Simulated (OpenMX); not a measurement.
The system is HgTe.

```
Hg Te
1.0
     0.00000    3.18000    3.18000
     3.18000    0.00000    3.18000
     3.18000    3.18000    0.00000
Hg Te
1 1
Direct
  0.00000 0.00000 0.00000
  0.50000 0.50000 0.50000
```

Measurements of this composition are mostly on another form, of space group No. 216.

```yaml
Program: OpenMX 3.8.5
Task: single point
Functional: PBE
Potentials_or_basis: OpenMX 2013 PBE set, Hg8.0-s3p2d2f1, Te7.0-s3p2d2f1, grid cutoff 260 Ry
k_mesh: 7 × 7 × 7
Occupations: fermi-dirac, width 0.05 eV
Spin: no spin polarisation
```

On this cell: pressure -2.1 GPa; largest force zero by symmetry; band gap on the k mesh none (metal or under the smearing width).

The same run follows on a disturbed copy (atoms moved at random, drawn with an rms of 0.05 Å):

```
CELL_PARAMETERS angstrom
0.00000 3.18000 3.18000
3.18000 0.00000 3.18000
3.18000 3.18000 0.00000
ATOMIC_POSITIONS crystal
Hg 0.98352 0.01582 0.01322
Te 0.50324 0.50903 0.48898
```

Q: What changes?

A: The energy (extrapolated to zero smearing) moves by +3.8 meV/atom; pressure -2.0 GPa; largest force 0.133 eV/Å; band gap on the k mesh none (metal or under the smearing width).

Forces on the atoms (eV/Å):
```
Hg  -0.121 -0.025  0.042
Te   0.123  0.007 -0.051
```

The forces don't sum to zero, so they hold noise of the program's grid.

Caveats: the real-space grid is coarse for these elements, which adds noise of up to some 20 meV/atom to energies and shifts forces, pressures and volumes; the basis of atomic orbitals isn't converged, which shifts pressures, moduli and gaps.

Timing: of two timed runs behind this (PBE single point; inputs of 2 atoms), the shorter took 83 s of wall time and the longer 86 s, on one thread of Arm Neoverse V1. Launch command: `openmx HgTe.dat -nt 1 > HgTe.std`. The hosts were shared with other jobs, which can slow a run.
